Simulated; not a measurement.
The system is GaP.

```
CELL_PARAMETERS angstrom
3.84172 0.00000 0.00000
-1.92086 3.32703 0.00000
0.00000 0.00000 6.33293
ATOMIC_POSITIONS crystal
Ga 0.33333 0.66667 0.00005
Ga 0.66667 0.33333 0.50005
P 0.33333 0.66667 0.37395
P 0.66667 0.33333 0.87395
```

Measurements of this composition are mostly on another form, of space group No. 216.

Base run:

| Property | Result |
| --- | --- |
| Program | unnamed code |
| Functional | LDA |
| Potentials or basis | built-in PAW |
| Cutoff | 420 eV (not typed: the program's choice for these potentials) |
| k mesh | 8 × 8 × 4 |
| Occupations | fermi-dirac, width 0.05 eV |
| Spin | no spin polarisation |

Its results: band gap on the k mesh 1.20 eV, direct; pressure -2.8 GPa; largest force 0.008 eV/Å.

The run is repeated on the same cell with these changes: functional from LDA to RPBE. What comes out?

Band gap on the k mesh 1.46 eV, direct; pressure 4.6 GPa; largest force 0.005 eV/Å.

RPBE binds less tightly than LDA, so the same cell stands under more pressure.

Caveats: the PAW data sets come from PBE, with cores solved anew for the run's functional, which leaves a small shift of forces and pressure.

Wall times with 4 atoms in the input: LDA band structure, 9.1 s; RPBE band structure, 11 s. They ran on 2 threads of Intel Xeon at 2.7 GHz. This isn't a like-for-like benchmark. The hosts were shared with other jobs. The program was a development build.
